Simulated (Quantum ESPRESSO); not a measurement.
RbH: dielectric tensor and Born charges under several settings

```
CELL_PARAMETERS angstrom
0.00000 3.01850 3.01850
3.01850 0.00000 3.01850
3.01850 3.01850 0.00000
ATOMIC_POSITIONS crystal
Rb 0.00000 0.00000 0.00000
H 0.50000 0.50000 0.50000
```

All runs used Quantum ESPRESSO 7.5; potentials PseudoDojo 0.4.1 SR PBE standard; given cell; no spin polarisation; cutoff 980 eV; occupations smeared at first, fixed for the response.

```tsv
level	k mesh (s: shifted)	pressure (GPa)	ε∞ (diagonal)	Born charge of atom 1 (e)	sum of the Born charges (e)
PBE	2 × 2 × 2	0.5	4.48	1.29	-0.45
PBE	4 × 4 × 4	?	?	?	?
PBE	6 × 6 × 6	0.1	2.80	1.04	0.00
PBE	8 × 8 × 8	0.1	2.80	1.04	0.00
PBE	10 × 10 × 10	0.1	2.80	1.04	0.00
```

Task: What stands in the row left open?

Result: Pressure 0.1 GPa; ε∞ 2.87; Born charge of atom 1 1.05 e; sum of the Born charges -0.01 e.

Caveats: some runs use coarse meshes; on a mesh that holds Γ this program's dielectric tensor can be off by some percent beyond the error of the mesh.

For the row left open. Caveat: the k mesh is coarse (spacing up to 0.45 Å⁻¹), so the values aren't converged; the mesh is thin for the dielectric tensor, Born charges and intensities, which usually come out too large; on a mesh that holds Γ this program's dielectric tensor can be off by some percent beyond the error of the mesh.

Time and hardware: 5 timed runs behind this (inputs of 2 atoms) took 17 s to 3.4 min of wall time each (median 71 s), on one thread of Arm Neoverse V1. The hosts were shared with other jobs, which can slow a run.
